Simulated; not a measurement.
# Mg: the change of pressure with volume per atom

Results calculated with an electronic-structure code, not measured. Periodic Kohn-Sham DFT of a crystal at fixed atoms; pressure and stress are positive in compression; the energy is the free energy less that of spherical unpolarised free atoms; site moments are those in the method's own spheres, positive along +z.

Cell of the first row (space group Fm-3m, No. 225):
```
Mg
1.0
      0.0000     2.1984     2.1984
      2.1984     0.0000     2.1984
      2.1984     2.1984     0.0000
Mg
1
Direct
  0.00000 0.00000 0.00000
```

Settings of every row: method all-electron PAW; functional PBE; relativity scalar; k mesh 16x16x16; filling fermi-dirac; smearing width 0.03 eV; nucleus gaussian.

Atom start moment: 0 on all atoms.

Limits: the cell comes from a prototype or a list of computed structures and needn't be the stable phase.

```csv
row,volume per atom (Å³),pressure (GPa)
1,21.251,3.502
2,21.262,3.476
3,21.703,?
4,22.155,1.631
5,22.381,1.217
6,22.607,0.822
7,22.833,0.446
8,23.059,0.087
9,23.512,-0.581
10,23.964,-1.188
```

Question: what pressure should row 3 give?

Worked fit of pressure. Take u = (V_r/V)^(2/3) − 1 with V_r = 22.607 Å³ an atom, which is twice the finite (Eulerian) strain; such expansions in the strain, on which the Birch-Murnaghan equation of state is built, carry the rest volume and the bulk modulus. The shown rows have u = 0.0421, 0.04174, 0.01356, 0.00672, 0, -0.00661, -0.01311, -0.02583, -0.03812. Least squares give pressure = 0.8221 + 57.801 × u + 135.81 × u² + 71 × u³ GPa; a parabola predicts inner rows, each left out in turn, worse (root mean square 0.0011 against 0.0006 GPa). The rows lie off it by 0.000, 0.000, 0.000, 0.000, 0.000, 0.000, -0.001, 0.001, 0.000. The pressure vanishes at u = -0.0147, or V = 23.12 Å³ an atom, and there the bulk modulus at fixed shape and fractions is B = −V dP/dV = (2/3)(1 + u) dP/du = 35.4 GPa. The withheld row has u = 0.02758, so the fit gives 0.8221 + 57.801 × (0.02758) + 135.81 × (0.02758)² + 71 × (0.02758)³ = 2.521 GPa.

The calculation gave 2.521 GPa. The fit meets it to the printed digit.

Timing: 10 timed runs behind this needed 1.6 to 2.2 s of wall time each (median 1.6 s), on one thread of Arm Neoverse V2. Launch command: `dft run input.yaml --threads 1 --pin off --max-ram 3072MiB --backend cpu --events-out ev --progress --plain --runs-dir out`. The hosts were shared, and the program was a development build.
